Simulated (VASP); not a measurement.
LiAg:

```
Li Ag
1.0
     3.17937    0.00000    0.00000
     0.00000    3.17937    0.00000
     0.00000    0.00000    3.17937
Li Ag
1 1
Direct
  0.00000 0.00000 0.00000
  0.50000 0.50000 0.50000
```

```yaml
Program: VASP 6.6.1
Task: relaxation of cell and atoms
Functional: PBEsol
Potentials_or_basis: VASP PAW PBE potentials, release 64 (Li_sv, Ag)
Cutoff: 600 eV
k_mesh: 14 × 14 × 14
Occupations: gaussian, width 0.1 eV
Spin: no spin polarisation
```

At the start: pressure -2.9 GPa; volume 16.07 Å³/atom.

Where does the relaxation end?

Over 4 steps the energy falls by 10.2 meV/atom and the volume is 15.00 Å³/atom (-6.7 %); space group Pm-3m (No. 221, to 0.05 Å).

The path:
| step | energy change (eV) | largest force (eV/Å) | pressure (GPa) | volume (Å³) |
| --- | --- | --- | --- | --- |
| 1 | 0.0000 | 0.0000 | -2.87 | 32.14 |
| 2 | -0.0172 | 0.0000 | -1.24 | 30.82 |
| 3 | -0.0205 | 0.0000 | -0.07 | 30.04 |
| 4 | -0.0205 | 0.0000 | -0.01 | 30.00 |

Final structure:
```cif
data_structure
_symmetry_space_group_name_H-M 'P 1'
_symmetry_Int_Tables_number 1
_cell_length_a 3.1071
_cell_length_b 3.1071
_cell_length_c 3.1071
_cell_angle_alpha 90.000
_cell_angle_beta 90.000
_cell_angle_gamma 90.000
_cell_volume 30.00
loop_
_atom_site_label
_atom_site_type_symbol
_atom_site_fract_x
_atom_site_fract_y
_atom_site_fract_z
_atom_site_occupancy
Li1 Li 0.00000 0.00000 0.00000 1
Ag1 Ag 0.50000 0.50000 0.50000 1
```

Caveat: the cutoff is under 1.25 times the usual one of these potentials, so pressure, stress and relaxed cells hold a basis-set (Pulay) error; the PAW data sets were made with another functional, which shifts forces and pressure a little.

The PBEsol cell relaxation behind this (2 atoms in its input) took 2 min (wall time) on one MPI rank of Intel Xeon Platinum 8259CL (Skylake/Cascade Lake). The command was `mpirun -np 1 vasp_std > vasp.out`. The host was shared with other jobs.
